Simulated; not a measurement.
# CaO with an O vacancy: Gradients around a point defect

Defect: an O vacancy, cell charge +2, 53 atoms; a supercell of CaO (rock salt type, Fm-3m) built from a COD entry, with the ions relaxed around the defect (PBE).

Space group Fm-3m (No. 225); a = 14.4390 Å.

| site | Wyckoff | site symmetry | x | y | z |
| --- | --- | --- | --- | --- | --- |
| Ca1 | 32f | .3m | 0.3333 | 0.8333 | 0.8333 |
| Ca2 | 24e | 4m.m | 0.5000 | 0.0000 | 0.8204 |
| Ca6 | 48h | m.m2 | 0.8330 | 0.1670 | 0.0000 |
| Ca27 | 4a | m-3m | 0.0000 | 0.5000 | 0.5000 |
| O28 | 48i | m.m2 | 0.6638 | 0.1638 | 0.0000 |
| O31 | 32f | .3m | 0.8339 | 0.1661 | 0.1661 |
| O41 | 24e | 4m.m | 0.0000 | 0.5000 | 0.3341 |

One atom of each set is listed; the run and its k-mesh use a cell of 53 atoms with edges of 10.21, 10.21, 10.21 Å.

The vacancy sits at fractional position (0.5000, 0.0000, 0.0000).

All values are calculated (DFT, PBE, plane waves and PAW, scalar-relativistic, 420 eV cutoff, Γ-centred 2×2×2 k-points, Fermi–Dirac smearing 0.01 eV, cell charge +2), not measured.

V_zz is the principal component of the electric field gradient with the largest magnitude, η = (V_xx − V_yy)/V_zz and C_Q = eQV_zz/h.

Moments used: Q(43Ca) = -40.80 mb; Q(17O) = -25.58 mb.

Task: List the sites by distance from the defect with their parameters.

Result: The run is not spin-polarised.

```tsv
site	atoms alike	distance (Å)	to the next image (Å)	V_zz (10²¹ V/m²)	η	C_Q (MHz)
Ca2	6	2.59	8.57	4.94	0.00	-4.88
O28	12	3.34	6.87	1.19	0.39	-0.738
Ca1	8	4.17	7.22	-0.37	0.00	0.363
O41	6	4.82	7.61	-0.37	0.00	0.230
Ca6	12	5.38	5.38	-1.00	0.04	0.989
O31	8	5.89	5.89	-0.19	0.00	0.120
Ca27	1	7.22	7.22	0.00	–	0
```

In the pure host every site is cubic and has no gradient, so all of these come from the defect and its images.

The defect repeats with the cell of 53 atoms, so it feels its images. Ca6, O31 and Ca27 lie about as near to a second image as to the first, so V_zz and η there (zeros too) aren't those beside a lone defect. A uniform background compensates the cell's charge. The cell keeps the host's lattice, and with the defect in it the PBE pressure is 5 GPa (in a charged cell this depends on the convention for the mean potential).

The relaxation (4 steps) took 1.8 min of wall time (1.8 min of CPU time) and 1.6 GiB at its peak, on 1 thread of Intel Xeon 6975P-C (Granite Rapids) (x86_64; 44 cores open to the job, memory cap 3.0 GiB, no GPU), a shared host with a load of 0.7 a core.
